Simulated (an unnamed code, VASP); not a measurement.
**Si2Ni: VASP and the unnamed code over several settings**

```
Ni Si
1.0
     0.00000    2.73857    2.73857
     2.73857    0.00000    2.73857
     2.73857    2.73857    0.00000
Ni Si
1 2
Direct
  0.00000 0.00000 0.00000
  0.75000 0.75000 0.75000
  0.25000 0.25000 0.25000
```

Single points on this cell with VASP 6.6.1 and the unnamed code. Each row is one pair of runs. Alike in all rows: spin: collinear, typed start; k mesh: 9 × 9 × 9; smearing: fermi-dirac, width 0.05 eV.

```csv
level,"VASP's potentials, cutoff","unnamed code's potentials, cutoff","gap on the k mesh at the Fermi level (eV), VASP","gap on the k mesh at the Fermi level (eV), the unnamed code","pressure (GPa), VASP","pressure (GPa), the unnamed code","net moment per atom (μB), VASP","net moment per atom (μB), the unnamed code"
r2SCAN,"VASP PAW PBE potentials, release 64 (Ni, Si), 520 eV","unnamed-code PAW, 500 eV",none,none,-6.8,-6.8,0.00,0.00
PBE,"VASP PAW PBE potentials, release 64 (Ni, Si), 520 eV","unnamed-code PAW, 420 eV",none,none,-2.1,-2.0,0.00,0.00
LDA,"VASP PAW LDA potentials, release 64 (Ni, Si), 520 eV","unnamed-code PAW, 420 eV",none,none,-9.4,-9.6,0.00,0.00
```

Pressure (GPa): the two programs differ by at most 0.23; net moment per atom (μB): the two programs differ by at most 0.

A gap of «none» marks a metal or a gap that the smearing closes.

Caveats: the PAW data sets were made with another functional, which shifts forces and pressure a little (VASP); the magnetic or orbital state may not be the lowest (unnamed code); the PAW data sets come from PBE, with cores solved anew for the run's functional, which leaves a small shift of forces and pressure (unnamed code); the starting moments weren't kept (unnamed code).

Wall times: LDA single point in the unnamed code, 2.5 s on 2 threads; PBE single point in the unnamed code, 3 s on 2 threads; r2SCAN single point in the unnamed code, 7.8 s on 2 threads. They ran on various Arm Neoverse and Intel Xeon processors. Each time covers all that its run computed. The hosts were shared, and the unnamed code was a development build.
